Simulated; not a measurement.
The system is TlCl.

```
Tl Cl
1.0
     3.83400    0.00000    0.00000
     0.00000    3.83400    0.00000
     0.00000    0.00000    3.83400
Tl Cl
1 1
Direct
  0.00000 0.00000 0.00000
  0.50000 0.50000 0.50000
```

```yaml
Program: an electronic-structure code
Task: relaxation of cell and atoms
Functional: HSE03
Potentials_or_basis: built-in PAW
Cutoff: "420 eV (not typed: the program's choice for these potentials)"
k_mesh: 4 × 4 × 4
Occupations: fermi-dirac, width 0.05 eV
Spin: no spin polarisation
```

At the start: volume 28.18 Å³/atom.

**Question.** Where does the relaxation end?

**Answer.** It ends after 4 steps and the volume is 29.33 Å³/atom (+4.1 %); space group Pm-3m (No. 221, to 0.05 Å).

Step by step:
```csv
step,energy change (eV),largest force (eV/Å),volume (Å³)
1,0.0000,0.0000,56.36
2,-0.0062,0.0000,57.78
3,-0.0072,0.0000,58.66
4,-0.0075,0.0000,58.66
```

Final structure:
```cif
data_structure
_symmetry_space_group_name_H-M 'P 1'
_symmetry_Int_Tables_number 1
_cell_length_a 3.8855
_cell_length_b 3.8855
_cell_length_c 3.8855
_cell_angle_alpha 90.000
_cell_angle_beta 90.000
_cell_angle_gamma 90.000
_cell_volume 58.66
loop_
_atom_site_label
_atom_site_type_symbol
_atom_site_fract_x
_atom_site_fract_y
_atom_site_fract_z
_atom_site_occupancy
Tl1 Tl 0.00000 0.00000 0.00000 1
Cl1 Cl 0.50000 0.50000 0.50000 1
```

Caveat: the plane-wave basis is chosen anew once the cell has moved, so the energies of steps on either side of that aren't comparable; the PAW data sets come from PBE, with cores solved anew for the run's functional, which leaves a small shift of forces and pressure.

Timing: the HSE03 cell relaxation behind this (2 atoms in its input) took 76 s on 2 threads of Intel Xeon at 2.5 GHz (Skylake/Cascade Lake), with a peak memory of 0.81 GiB. Command: `dft run input.yaml --threads 2 --pin off --max-ram 5632MiB --backend cpu --events-out ev --progress --plain --runs-dir out`. The host was shared, so the time is rough. The program was a development build.
